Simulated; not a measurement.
# LaAlGe (I4_1md): a single-point run

Wanted: a converged single-point run for LaAlGe (I4_1md), and a check of what comes out. The structure is shown as the input types it.

Method: Kohn-Sham DFT, with the functional, basis and potentials that each input names (as first typed).

2 further runs of the same task are left out: 2 that didn't finish.

### Step 1. The structure to begin with

It takes space group I4_1md (No. 109, tetragonal). Conventional cell: a = 4.380 Å, b = 4.380 Å, c = 14.754 Å, α = 90.00°, β = 90.00°, γ = 90.00°. La (site symmetry 2mm) has 6 Ge at 3.29 to 3.33 Å and 6 Al at 3.29 to 3.33 Å as nearest neighbours. Around Al (site symmetry 2mm) lie 3 Ge at 2.46 to 2.51 Å. Around Ge (site symmetry 2mm) lie 3 Al at 2.46 to 2.51 Å.

As a file:

```
La Al Ge
1.0
    -2.18976    2.18976    7.37690
     2.18976   -2.18976    7.37690
     2.18976    2.18976   -7.37690
La Al Ge
2 2 2
Direct
  0.74967 0.74967 0.00000
  0.49967 0.99967 0.50000
  0.33283 0.33283 0.00000
  0.08283 0.58283 0.50000
  0.16579 0.16579 0.00000
  0.91579 0.41579 0.50000
```

### Step 2. The run

The input, input.yaml:

```yaml
crystal:
  lattice:
    - [-2.1897554723, 2.1897554723, 7.3768974985]
    - [2.1897554723, -2.1897554723, 7.3768974985]
    - [2.1897554723, 2.1897554723, -7.3768974985]
  atoms:
    - { symbol: La, position: [0.7496735744, 0.7496735744, 0.0] }
    - { symbol: La, position: [0.4996735744, -0.0003264256, 0.5] }
    - { symbol: Al, position: [0.3328330389, 0.3328330389, 0.0] }
    - { symbol: Al, position: [0.0828330389, 0.5828330389, 0.5] }
    - { symbol: Ge, position: [0.1657933867, 0.1657933867, 0.0] }
    - { symbol: Ge, position: [0.9157933867, 0.4157933867, 0.5] }
basis:
  ecutwfc: 500
  ecutrho_ratio: 4
kpoints:
  mp_grid: { grid: [10, 10, 10] }
hamiltonian:
  xc: r2scan
  hubbard: { sites: [{ species: La, l: f, u_eff: 20.0 }] }
scf:
  occupations: { method: gaussian, width: 0.05 }
  max_iter: 75
output:
  forces: true
  stress: true
```

On the command line:

```console
$ dft run input.yaml --threads 4 --pin off --max-ram 8192MiB --backend cpu --events-out ev --progress --plain --runs-dir out
```

**Question.** How will this run end, and is anything wrong with its input?

The program finished normally, with warnings (filled band counts differ across k points). That alone doesn't make the input a sound one.

Look at the input: hamiltonian.hubbard.sites is [{species: La, l: f, u_eff: 20.0}]. A U of this value distorts the shell's occupations and the levels near the Fermi energy.

To check: delete hamiltonian.hubbard.sites.

Timing: one of the runs behind this, the r2SCAN single point (6 atoms in its input), took 75 s (wall time) on 4 threads of Intel Xeon 6975P-C (Granite Rapids), with a peak memory of 2.1 GiB. The host was shared with other jobs. The program was a development build.
